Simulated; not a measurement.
# Coordination and ¹⁷O quadrupole coupling in K2TiSi3O9

Cell: a Materials Project structure (computed, not necessarily an observed phase), taken as it stands.

Space group P6_3/m (No. 176); a = 6.8702, c = 10.0794 Å, γ = 120.00°.

```csv
site,Wyckoff,site symmetry,x,y,z
K,4f,3..,0.6667,0.3333,0.5574
Ti,2b,-3..,0.0000,0.0000,0.5000
Si,6h,m..,0.7523,0.1294,0.2500
O13,12i,1,0.2231,0.9778,0.8874
O25,6h,m..,0.0815,0.5932,0.7500
```

One atom of each set is listed.

Method: Kohn–Sham DFT, r2SCAN, plane waves and PAW, scalar-relativistic, 500 eV cutoff, Γ-centred 4×4×2 k-points, Fermi–Dirac smearing 0.02 eV.

Q(¹⁷O) = -25.58 mb.

Q: Order the O environments from the weakest to the strongest quadrupole coupling.
A. O13: 1 Si at 1.62 Å, 1 Ti at 1.97 Å, angle 142°; also 2 K at 2.85–3.11 Å
B. O25: 2 Si at 1.66–1.67 Å, angle 134°; also 2 K at 3.16 Å

A: A (3.58 MHz, η = 0.14), B (4.95 MHz, η = 0.41).

At O13 V_zz points along the shorter of its two bonds, to Si (within 9°). At O25 V_zz runs parallel to the line that joins its two neighbours (within 1°). Like point charges on the first shell alone (each adding as 1/d³) would give the same order.

At this cell the principal stresses reach 5 GPa in size with r2SCAN, which can matter for small gradients. The largest force is 0.4 eV/Å, so the atoms aren't at the calculated equilibrium and relaxing them would move these values.

Cost: a run of the calculation behind this (30 atoms in its input) took 74 s (wall time) on one thread of Arm Neoverse V2. The command was `dft run input.yaml --threads 1 --pin off --max-ram 2560MiB --backend cpu --events-out ev --progress --plain --runs-dir out`. The host was shared, so the time is rough. The program was a development build.
